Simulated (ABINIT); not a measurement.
# AgBr (Fm-3m) in ABINIT: reference runs, part 2 of 2

ABINIT 10.8.3 (patched build).

## Step 3: Single point, PBE (atoms moved at random, drawn with an rms of 0.05 Å)

The input, run.abi:

```
# Pseudopotentials
pp_dirpath "./"
pseudos "Ag.GGA_PBE-JTH.xml, Br.GGA_PBE-JTH.xml"

# Structure
acell 3*1.0
rprim
     0.0000000000     5.4237974366     5.4237974366
     5.4237974366     0.0000000000     5.4237974366
     5.4237974366     5.4237974366     0.0000000000
ntypat 2
znucl 47 35
natom 2
typat 1 2
xred
     0.0056460000    -0.0036390000     0.0042800000
     0.5102190000     0.4885590000     0.5049970000
chkprim 0
chksymtnons 0
tolsym 1.0e-6

# Plane-wave basis
ecut 17.0
pawecutdg 34.0

# k points
kptopt 1
ngkpt 8 8 8
nshiftk 1
shiftk 0.0 0.0 0.0

# Exchange and correlation
ixc 11

# Bands and occupations
nband 13
occopt 3
tsmear 0.00183747

# SCF cycle
nstep 100
tolvrs 1.0e-9

# Output
iomode 3
prtwf 0
prteig 0
prtebands 0
enunit 2
prtden 1
prtvha 1
prtvclmb 1
prtpot 1
```

Potentials or basis: JTH PAW PBE v2.0.

Launch:

```
abinit run.abi > log 2>&1
```

run.abo:

```text
.Version 10.8.3 of ABINIT
 Symmetries : space group P1 (#  1); Bravais aP (primitive triclinic)
================================================================================
 Values of the parameters that define the memory need of the present run
     intxc =       0    ionmov =       0      iscf =      17    lmnmax =      18
     lnmax =       6     mgfft =      30  mpssoang =       3    mqgrid =    3001
     natom =       2  nloc_mem =       2    nspden =       1   nspinor =       1
    nsppol =       1      nsym =       1    n1xccc =       1    ntypat =       2
    occopt =       3   xclevel =       2
       mpw =        1084          nfft =       27000          nkpt =         260
 PAW method is used; the additional fine FFT grid is defined by:
   mgfftf=        45    nfftf =     91125
================================================================================
================================================================================

--------------------------------------------------------------------------------
------------- Echo of variables that govern the present computation ------------
--------------------------------------------------------------------------------
 -outvars: echo values of preprocessed input variables --------
            acell      1.0000000000E+00  1.0000000000E+00  1.0000000000E+00 Bohr
              amu      1.07868200E+02  7.99040000E+01
          chkprim           0
      chksymtnons           0
             ecut      1.70000000E+01 Hartree
           enunit           2
                       outvar_i_n : Printing only first  50 k-points.
              ixc          11
                       outvar_i_n : Printing only first  50 k-points.
         kptrlatt        8    0    0      0    8    0      0    0    8
          kptrlen      6.13632632E+01
            natom           2
            nband          13
            ngfft          30      30      30
          ngfftdg          45      45      45
             nkpt         260
            nstep         100
             nsym           1
           ntypat           2
                       prtocc : prtvol=0, do not print more k-points.
           occopt           3
        pawecutdg      3.40000000E+01 Hartree
         pawxcdev           0
        prtebands           0
           prteig           0
           prtpot           1
         prtvclmb           1
           prtvha           1
            prtwf           0
            rprim      0.0000000000E+00  5.4237974366E+00  5.4237974366E+00
                       5.4237974366E+00  0.0000000000E+00  5.4237974366E+00
                       5.4237974366E+00  5.4237974366E+00  0.0000000000E+00
          spgroup           1
           tolsym      1.00000000E-06
           tolvrs      1.00000000E-09
           tsmear      1.83747000E-03 Hartree
            typat      1  2
           useylm           1
                       outvars : Printing only first  50 k-points.
           xangst      1.8397661488E-03  2.8489108881E-02  5.7603910461E-03
                       2.8516547515E+00  2.9138222004E+00  2.8666426748E+00
            xcart      3.4766541569E-03  5.3836613356E-02  1.0885561455E-02
                       5.3888464859E+00  5.5063259384E+00  5.4171695561E+00
             xred      5.6460000000E-03 -3.6390000000E-03  4.2800000000E-03
                       5.1021900000E-01  4.8855900000E-01  5.0499700000E-01
            znucl       47.00000   35.00000

================================================================================

 chkinp: Checking input parameters for consistency.

================================================================================
== DATASET  1 ==================================================================

--- !DatasetInfo
iteration_state: {dtset: 1, }
dimensions: {natom: 2, nkpt: 260, mband: 13, nsppol: 1, nspinor: 1, nspden: 1, mpw: 1084, }
[... 102 lines left out ...]
 ------------------------------------------------
 Atom  Sphere_radius  Integrated_density
    1        2.51516          9.65906725
    2        2.20919          4.91676346

================================================================================

 ----iterations are completed or convergence reached----

 Mean square residual over all n,k,spin=   13.500E-11; max=  12.313E-08
 reduced coordinates (array xred) for    2 atoms
       0.005646000000     -0.003639000000      0.004280000000
       0.510219000000      0.488559000000      0.504997000000
 rms dE/dt=  2.3980E-03; max dE/dt=  4.0169E-03; dE/dt below (all hartree)
    1      -0.000817082536      0.004016891921      0.000689502963
    2       0.000802883365     -0.004011072197     -0.000700759740

 cartesian coordinates (angstrom) at end:
    1      0.00183976614875     0.02848910888070     0.00576039104610
    2      2.85165475146822     2.91382220042610     2.86664267475806

 cartesian forces (hartree/bohr) at end:
    1     -0.00050878525843     0.00038062203704    -0.00023128332002
    2      0.00050878525843    -0.00038062203704     0.00023128332002
 frms,max,avg= 3.9039619E-04 5.0878526E-04  -4.039E-07  1.442E-06 -1.326E-07 h/b

 cartesian forces (eV/Angstrom) at end:
    1     -0.02616278990788     0.01957237208495    -0.01189306649630
    2      0.02616278990788    -0.01957237208495     0.01189306649630
 frms,max,avg= 2.0074979E-02 2.6162790E-02  -2.077E-05  7.413E-05 -6.820E-06 e/A
 length scales=  1.000000000000  1.000000000000  1.000000000000 bohr
              =  0.529177210544  0.529177210544  0.529177210544 angstroms
 Fermi (or HOMO) energy (hartree) =   0.04293   Average Vxc (hartree)=  -0.36965
 Eigenvalues (hartree) for nkpt= 260  k points:
 kpt#   1, nband= 13, wtk=  0.00195, kpt=  0.0000  0.0000  0.0000 (reduced coord)
  -0.52641   -0.07518   -0.07508   -0.07500   -0.07488   -0.07486   -0.04277   -0.04272
  -0.04265    0.05248    0.39327    0.39345    0.39352
      occupation numbers for kpt#   1
   2.00000    2.00000    2.00000    2.00000    2.00000    2.00000    2.00000    2.00000
   2.00000    0.01097    0.00000    0.00000    0.00000
 prteigrs : prtvol=0 or 1, do not print more k-points.

 Fermi (or HOMO) energy (eV) =   1.16807   Average Vxc (eV)= -10.05863
 Eigenvalues (   eV  ) for nkpt= 260  k points:
 kpt#   1, nband= 13, wtk=  0.00195, kpt=  0.0000  0.0000  0.0000 (reduced coord)
 -14.32443   -2.04582   -2.04311   -2.04081   -2.03746   -2.03717   -1.16395   -1.16259
  -1.16063    1.42810   10.70150   10.70627   10.70832
 prteigrs : prtvol=0 or 1, do not print more k-points.

--- !EnergyTerms
iteration_state     : {dtset: 1, }
comment             : Components of total free energy in Hartree
kinetic             :  1.50732106424371E+01
hartree             :  1.07494802804899E+01
xc                  : -1.83283007234588E+01
Ewald energy        : -4.36602238566885E+01
psp_core            :  3.97165198306438E+00
local_psp           : -2.74870040838999E+01
PAW spherical_terms :  7.83675180505821E+00
internal            : -5.18444339529976E+01
'-kT*entropy'       : -6.35228348026867E-07
total_energy        : -5.18444345882260E+01
total_energy_eV     : -1.41075893428471E+03
...

--- !EnergyTermsDC
iteration_state     : {dtset: 1, }
comment             : '"Double-counting" decomposition of free energy'
band_energy         : -2.18095031606721E+00
Ewald energy        : -4.36602238566885E+01
psp_core            :  3.97165198306438E+00
xc_dc               : -2.08616629330914E+01
PAW spherical_terms :  1.08867545820345E+01
internal            : -5.18444305407482E+01
'-kT*entropy'       : -6.35228348026867E-07
total_energy_dc     : -5.18444311759766E+01
total_energy_dc_eV  : -1.41075884143268E+03
...

--- !EnergyTermsWithPAWCore
iteration_state     : {dtset: 1, }
comment             : 'Components of total free energy, including PAW core contributions'
Total energy        : -7.92262941983782E+03
Total energy DC     : -7.92262941642557E+03
Total energy (eV)   : -2.15585729226979E+05
Total energy DC (eV): -2.15585729134127E+05
...

 Cartesian components of stress tensor (hartree/bohr^3)
  sigma(1 1)= -8.03253629E-05  sigma(3 2)= -6.87373339E-08
  sigma(2 2)= -8.00223176E-05  sigma(3 1)=  9.17753802E-08
  sigma(3 3)= -7.97717531E-05  sigma(2 1)= -1.54359905E-07

-Cartesian components of stress tensor (GPa)         [Pressure=  2.3549E+00 GPa]
- sigma(1 1)= -2.36325377E+00  sigma(3 2)= -2.02232218E-03
- sigma(2 2)= -2.35433787E+00  sigma(3 1)=  2.70012491E-03
- sigma(3 3)= -2.34696600E+00  sigma(2 1)= -4.54142521E-03

== END DATASET(S) ==============================================================
================================================================================

 -outvars: echo values of variables after computation  --------
            acell      1.0000000000E+00  1.0000000000E+00  1.0000000000E+00 Bohr
           etotal     -5.1844431176E+01
            fcart     -5.0878525843E-04  3.8062203704E-04 -2.3128332002E-04
                       5.0878525843E-04 -3.8062203704E-04  2.3128332002E-04
            rprim      0.0000000000E+00  5.4237974366E+00  5.4237974366E+00
                       5.4237974366E+00  0.0000000000E+00  5.4237974366E+00
                       5.4237974366E+00  5.4237974366E+00  0.0000000000E+00
           strten     -8.0325362940E-05 -8.0022317590E-05 -7.9771753097E-05
                      -6.8737333869E-08  9.1775380248E-08 -1.5435990540E-07
           xangst      1.8397661488E-03  2.8489108881E-02  5.7603910461E-03
                       2.8516547515E+00  2.9138222004E+00  2.8666426748E+00
             xred      5.6460000000E-03 -3.6390000000E-03  4.2800000000E-03
                       5.1021900000E-01  4.8855900000E-01  5.0499700000E-01
 Calculation completed.
```

Results:

```yaml
Free_energy: -1410.7588 eV
Pressure: 2.4 GPa
Largest_force: 0.035 eV/Å
Band_gap_on_the_k_mesh: 0.67 eV, indirect (least direct gap 2.59 eV)
Valence_electrons_inside_the_program's_atomic_spheres: Ag 9.66; Br 4.92
```

Forces on the atoms (eV/Å):
```
Ag  -0.026  0.020 -0.012
Br   0.026 -0.020  0.012
```

Levels at points of the mesh, in eV from the valence-band top:
```csv
k point,band 7,band 8,band 9,band 10,band 11,band 12
"(0.00, 0.00, 0.00)",-1.93,-1.92,-1.92,0.67,9.94,9.94
"(0.50, 0.00, 0.00)",-2.15,0.00,0.00,3.74,6.59,6.78
"(0.00, 0.50, 0.00)",-2.15,0.00,0.00,3.74,6.59,6.78
"(0.50, 0.50, 0.00)",-2.39,-2.39,-2.29,1.59,7.06,9.08
"(0.00, 0.00, 0.50)",-2.15,0.00,0.00,3.74,6.59,6.78
"(0.50, 0.00, 0.50)",-2.39,-2.39,-2.29,1.59,7.06,9.08
"(0.00, 0.50, 0.50)",-2.39,-2.39,-2.29,1.59,7.06,9.08
"(0.50, 0.50, 0.50)",-2.15,0.00,0.00,3.74,6.59,6.78
```

A k mesh can miss the band edges.
